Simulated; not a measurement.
# AlSeBr₇: what each run costs

Cell: 18 atoms, space group Pc, a = 6.707 Å, b = 6.639 Å, c = 14.280 Å, α = 90.00°, β = 101.21°, γ = 90.00°.

All runs are DFT with the program on 1 thread of Arm Neoverse V2 (aarch64; 8 cores open to the job, memory cap 3.0 GiB, no GPU), a shared host.

Task: Rank the runs by wall time, shortest first.
A. relaxation of the ions, PBE, 420 eV, 4×4×2 k-points, smearing 0.02 eV
B. single point, PBE, 420 eV, 4×4×2 k-points, smearing 0.02 eV
C. single point at relaxed positions, r2SCAN, 500 eV, 4×4×2 k-points, smearing 0.02 eV

Result: B (1.9 min, 1 GiB), C (3.7 min, 2 GiB), A (7 min, 1.2 GiB).
